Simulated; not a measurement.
Crystal: LuAs.

```
CELL_PARAMETERS angstrom
0.00000 2.83819 2.83819
2.83819 0.00000 2.83819
2.83819 2.83819 0.00000
ATOMIC_POSITIONS crystal
Lu 0.50000 0.50000 0.50000
As 0.00000 0.00000 0.00000
```

The cell is a database's computed one.

```yaml
Program: an electronic-structure code
Task: single point
Functional: PBEsol
Potentials_or_basis: all-electron LAPW, scalar-relativistic
Cutoff: 244 eV (chosen from the basis error)
Basis_error_allowed: 0.001 eV/atom
k_mesh: 8 × 8 × 8
Occupations: fermi-dirac, width 0.05 eV
Spin: no spin polarisation
```

On this cell: pressure -2.8 GPa; largest force zero by symmetry; band gap on the k mesh none (metal or under the smearing width).

The same run follows on a disturbed copy (atoms moved at random, drawn with an rms of 0.05 Å):

```
CELL_PARAMETERS angstrom
0.00000 2.83819 2.83819
2.83819 0.00000 2.83819
2.83819 2.83819 0.00000
ATOMIC_POSITIONS crystal
Lu 0.49746 0.49881 0.50114
As 0.00801 0.97832 0.99404
```

What does the disturbed cell give?

The energy (extrapolated to zero smearing) moves by +9.4 meV/atom; pressure -2.6 GPa; largest force 0.445 eV/Å; band gap on the k mesh none (metal or under the smearing width).

Forces on the atoms (eV/Å):
```
Lu  -0.417  0.051 -0.146
As   0.417 -0.051  0.146
```

Stress tensor (GPa, compression positive):
```
-2.14  0.03 -0.08
 0.03 -2.82  0.01
-0.08  0.01 -2.74
```

The runs don't all hold the same shells in valence.

Cost: of two timed runs behind this (PBEsol single point; inputs of 2 atoms), the shorter needed 12 s of wall time and the longer 3.2 min, on one thread of Arm Neoverse V1. Launch command: `dft run input.yaml --threads 1 --pin off --max-ram 3072MiB --backend cpu --events-out ev --progress --plain --runs-dir out`. The hosts were shared with other jobs. The program was a development build.
